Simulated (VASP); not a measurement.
BeNi, 2 atoms in the cell. Symmetry: P4/mmm, No. 123, tetragonal system. Conventional cell: a = 2.604 Å, b = 2.604 Å, c = 2.532 Å, α = 90.00°, β = 90.00°, γ = 90.00°. Around Be (site symmetry 4/mmm) lie 8 Ni at 2.23 Å and 2 Be at 2.53 Å. Ni (site symmetry 4/mmm) has 8 Be at 2.23 Å and 2 Ni at 2.53 Å as nearest neighbours. The cell comes from a database or a generator and needn't be the stable form of this composition. The cell isn't the ideal one: uniaxial strain along a, b, c and atoms relaxed: -2.0 %.

* Program: VASP 6.6.1
* Task: single point
* Functional: PBEsol
* Potentials or basis: VASP PAW PBE potentials, release 64 (Be, Ni)
* Cutoff: 520 eV
* k mesh: 16 × 16 × 16
* Occupations: gaussian, width 0.1 eV
* Spin: no spin polarisation
* Dipole correction: no
* Further INCAR settings: ALGO = Fast; EDIFF = 1e-06; NBANDS = 13

Potentials or basis: VASP PAW PBE potentials, release 64 (Be, Ni).

The run is started by

```bash
$ cat potpaw_PBE.64/Be/POTCAR potpaw_PBE.64/Ni/POTCAR > POTCAR
$ mpirun -np 1 vasp_std > vasp.out
```

Hardware: 1 thread of Intel(R) Xeon(R) 6975P-C (Granite Rapids), on a shared host.

**Question.** How long does it take, and how much memory?

**Answer.** Wall time 31 s on 1 thread of Intel(R) Xeon(R) 6975P-C (Granite Rapids), on a shared host, peak memory 0.2 GiB. Counts: scf iterations 15, k points 405.
